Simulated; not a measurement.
Input of a run:

File input.yaml:

```yaml
crystal:
  lattice:
    - [3.375, 0.0, 0.0]
    - [0.0, 3.375, 0.0]
    - [0.0, 0.0, 9.832]
  atoms:
    - { symbol: Ta, position: [0.0, 0.5, 0.9224] }
    - { symbol: Ta, position: [0.5, 0.0, 0.0776] }
    - { symbol: Ta, position: [0.0, 0.5, 0.2447] }
    - { symbol: Ta, position: [0.5, 0.0, 0.7553] }
    - { symbol: Se, position: [0.0, 0.5, 0.6335] }
    - { symbol: Se, position: [0.5, 0.0, 0.3665] }
hamiltonian:
  xc: r2scan
  pseudopotentials: { kind: paw }
  hubbard: { sites: [{ species: Ta, l: d, u_eff: 8.0 }] }
kpoints:
  mp_grid: { grid: [8, 8, 3] }
  band_path:
    path:
      - [[0.0, 0.0, 0.0], [0.0, 0.5, 0.0], [0.5, 0.5, 0.0], [0.0, 0.0, 0.0], [0.0, 0.0, 0.5], [0.0, 0.5, 0.5], [0.5, 0.5, 0.5], [0.0, 0.0, 0.5]]
      - [[0.0, 0.5, 0.0], [0.0, 0.5, 0.5]]
      - [[0.5, 0.5, 0.0], [0.5, 0.5, 0.5]]
    npoints: 14
scf:
  occupations: { method: fermi_dirac, width: 0.05 }
  n_extra_bands: 15
output:
  forces: true
  stress: true
  eigenvalues: true
  fatbands: false
```

Potentials or basis: built-in PAW.

The run is started by

```bash
$ dft run input.yaml --threads 2 --pin off --max-ram 5632MiB --backend cpu --events-out ev --progress --plain --runs-dir out
```

Predict the largest force.

1.894 eV/Å.

Estimate the band gap on the k mesh.

none (metal or under the smearing width).

Eigenvalues of the final occupation matrices:
```csv
site,spin,trace,eigenvalues
site 1,1,2.04,0.20 0.20 0.45 0.60 0.60
site 2,1,2.04,0.20 0.20 0.45 0.60 0.60
site 3,1,1.91,0.13 0.22 0.26 0.65 0.65
site 4,1,1.91,0.13 0.22 0.26 0.65 0.65
```

Caveat: spin-orbit coupling is left out, which moves the levels of the heavy elements; U without spin polarisation on a metal has little footing; the PAW data sets come from PBE, with cores solved anew for the run's functional, which leaves a small shift of forces and pressure; forces of over 1 eV/Å show positions far from the minimum, so gaps and moduli don't describe the material at rest.

Time and hardware: the r2SCAN+U band structure behind this (6 atoms in its input) took 50 s (wall time) on 2 threads of Arm Neoverse V1, with a peak memory of 1.3 GiB. The host was shared, so the time is rough. The program was a development build.
